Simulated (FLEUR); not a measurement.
**BiO in FLEUR: the effect of strain component 1**

BiO:

```
CELL_PARAMETERS angstrom
1.91990 1.15464 3.12233
-1.91990 1.15464 3.12233
0.00000 -2.30928 3.12233
ATOMIC_POSITIONS crystal
Bi 0.00727 0.00727 0.00727
O 0.26773 0.26773 0.26773
```

The cell comes from a database or a generator and needn't be the stable form of this composition.

The cell isn't the ideal one: strain component 1 = -0.04.

Alike in all runs:

- Program: FLEUR MaX-R8.1 (later development tree)
- Task: single point
- Functional: PBE
- Potentials or basis: all-electron
- Basis: FLAPW
- Kmax: 4.53 1/bohr
- k mesh: 6 × 6 × 6
- Occupations: fermi-dirac, width 0.05 eV
- Spin: no spin polarisation
- Gmax: 14 1/bohr
- Muffin-tin radii: Bi 2.44, O 1.59 bohr
- lmax: Bi 10, O 8
- lnonsphr: Bi 10, O 8
- Local orbitals a species: Bi 5, O 3
- Max iterations: 60
- Mixing factor: 0.05

```csv
strain component 1,largest force (eV/Å)
-0.04,0.14
-0.02,0.08
-0.01,0.06
0,?
0.01,0.04
0.02,0.04
0.04,0.04
```

Task: What does the run with strain component 1 0 give?

Result: Largest force 0.05 eV/Å.

Worked out: A parabola through the other rows of the largest force, of slope -1.19 eV/Å per unit of strain component 1 there, gives 0.05 eV/Å, against the run's 0.05.

Caveats: an odd number of electrons without spin polarisation forces a metal; a magnetic or distorted state may lie lower.

Timing: 7 timed runs behind this (PBE single point; inputs of 2 atoms) took 2.8 to 6.8 min of wall time each (median 6.4 min), on one thread of Arm Neoverse V1. Launch command: `inpgen -f crystal.txt -profile fastHighL; fleur_MPI`. The hosts were shared, so the times are rough.
